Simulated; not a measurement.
ZrO2 (started from an entry of an open crystallographic database), relaxed with r2SCAN in a plane-wave code. The symmetry is P4_2/nmc (No. 137, tetragonal); a = 3.601 Å, c = 5.227 Å in the conventional setting, 11.30 Å³ an atom. Zr has 8 O at 2.07–2.40 Å; O has 4 Zr at 2.07–2.40 Å.

The axes x, y and z are those of this cell:
```yaml
crystal:
  lattice:
    - [3.60103, 0.00000, 0.00000]
    - [0.00000, 3.60103, 0.00000]
    - [0.00000, 0.00000, 5.22718]
  atoms:
    - { symbol: Zr, position: [0.00000, 0.00000, 0.00000] }
    - { symbol: Zr, position: [0.50000, 0.50000, 0.50000] }
    - { symbol: O, position: [0.00000, 0.50000, 0.19697] }
    - { symbol: O, position: [0.00000, 0.50000, 0.69697] }
    - { symbol: O, position: [0.50000, 0.00000, 0.30303] }
    - { symbol: O, position: [0.50000, 0.00000, 0.80303] }
```

Unstrained: The PBE gap is indirect, 4.056 eV (Γ–M (0.45 of the way from Γ) to Γ), below the direct gap of 4.162 eV at Γ. With r2SCAN the valence top lies at Γ–M (0.45 of the way from Γ) and the conduction bottom at Γ, 4.599 eV higher; the smallest vertical gap, at Γ, is 4.709 eV. The HSE06 gap is indirect, 5.709 eV (Z to Γ), below the direct gap of 5.797 eV at Γ. Meshes: PBE 8×8×6, r2SCAN 8×8×6, HSE06 4×4×4. Strains are changes of length per length. After each strain the atoms were relaxed again with r2SCAN within the symmetry that the strain leaves, so tilts or polar shifts that break it weren't tested; points keep the names that they have in the unstrained zone. No spin polarisation and no zero-point or thermal motion.

Problem. For epitaxial -0.97 % in the xy plane, how far does the free direction move, and what happens to the gap?

Solution. The normal strain at zero normal stress is +0.44 %, 0.46 of the in-plane strain with the sign turned. PBE: the gap goes from 4.056 to 4.156 eV (+0.100 eV); the edges go from Γ–M (0.45) → Γ to Z → Γ. r2SCAN: the gap goes from 4.599 to 4.704 eV (+0.105 eV); the edges go from Γ–M (0.45) → Γ to Z → Γ. HSE06: the gap goes from 5.709 to 5.796 eV (+0.087 eV).

Problem. Apply uniaxial -3.01 % along y, other directions held. How far does the gap move, against the unstrained cell?

Solution. PBE: the gap goes from 4.056 to 4.124 eV (+0.068 eV); the edges go from Γ–M (0.45) → Γ to Z → Γ. r2SCAN: the gap goes from 4.599 to 4.671 eV (+0.072 eV); the edges go from Γ–M (0.45) → Γ to Z → Γ. HSE06: the gap goes from 5.709 to 5.764 eV (+0.055 eV). The r2SCAN energy rises by 12.9 meV an atom.

Problem. Apply isotropic -4.85 % on every length. How far does the gap move, against the unstrained cell?

Solution. PBE: the gap goes from 4.056 to 3.960 eV (-0.096 eV); the edges go from Γ–M (0.45) → Γ to M → Γ. r2SCAN: the gap goes from 4.599 to 4.522 eV (-0.077 eV); the edges go from Γ–M (0.45) → Γ to M → Γ. HSE06: the gap goes from 5.709 to 5.649 eV (-0.060 eV); the edges move from Z → Γ to M → Γ. The r2SCAN energy rises by 176.3 meV an atom.

Where an edge lies off the special points, it is a point of the mesh or the k point where a search put PBE's edge or least direct gap, reused for the other functionals, whose own edges may lie a little apart.

The meshes of the hybrids are coarse, so their gaps aren't converged to the digits shown.

Wall times with 6 atoms in the input: PBE single point (4 runs), 1.9 to 3.9 s each; r2SCAN single point (4 runs), 5.4 to 9 s each; HSE06 single point (4 runs), 33 to 44 s each. They ran on 4 threads of Arm Neoverse V1. Launch command: `dft run input.yaml --threads 4 --pin off --max-ram 4608MiB --backend cpu --events-out ev --progress --plain --runs-dir out`. The times give a sense of scale, and aren't a controlled comparison. The hosts were shared, so the times are rough. The program was a development build.
